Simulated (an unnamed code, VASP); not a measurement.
## Two plane-wave programs on TiSe2

```xyz
3
Lattice="3.5360 0.0000 0.0000 -1.7680 3.0623 0.0000 0.0000 0.0000 6.0040" Properties=species:S:1:pos:R:3 pbc="T T T"
Se    1.7680    1.0208    4.4718
Se    0.0000    2.0415    1.5322
Ti    0.0000    0.0000    0.0000
```

Alike in both runs: task relaxation of cell and atoms; functional PBE; k mesh 9 × 9 × 5; occupations fermi-dirac, width 0.05 eV; no spin polarisation.

```csv
,VASP,unnamed code
version,VASP 6.6.1,unnamed code
potentials or method,"VASP PAW PBE potentials, release 54 (Se, Ti)",unnamed-code PAW
plane-wave cutoff (eV),580,420
valence electrons in the cell,16,44
```

The unnamed code gave:

```
relaxed volume (Å³/atom)                                     : 24.40
relaxed cell length with the largest relative difference (Å) : 6.737
energy change over the relaxation (meV/atom)                 : -10
```

Q: Which values does VASP return?

A: Relaxed volume (Å³/atom): 23.96; relaxed cell length with the largest relative difference (Å): 6.658; energy change over the relaxation (meV/atom): -8.

The two sets of potentials don't hold the same shells in valence.

Caveats: this functional lacks dispersion, which binds the layers, so the pressure and a relaxed spacing across them are unreliable; the volume moved by +11 % from the deposited cell, more than functionals usually miss (VASP); the plane-wave basis is chosen anew once the cell has moved, so the energies of steps on either side of that aren't comparable (unnamed code); the volume moved by +13 % from the deposited cell, more than functionals usually miss (unnamed code). Zero-point motion and thermal expansion aren't in these numbers. PBE usually gives volumes a little too large and moduli too small.

How long it took:

|  | VASP | unnamed code |
| --- | --- | --- |
| wall time | not given | 117 s |
| run on | 1 core | 2 threads |
| processor | Intel Xeon 6975P-C (Granite Rapids) | Intel Xeon at 2.5 GHz (Skylake/Cascade Lake) |
| launch command | `mpirun -np 1 vasp_std > vasp.out` | `dft run input.yaml --threads 2 --pin off --max-ram 5632MiB --backend cpu --events-out ev --progress --plain --runs-dir out` |

Each time is that of a single run on a shared host, so it is rough. The unnamed code's time covers its whole relaxation, of 11 steps. The unnamed code was a development build.
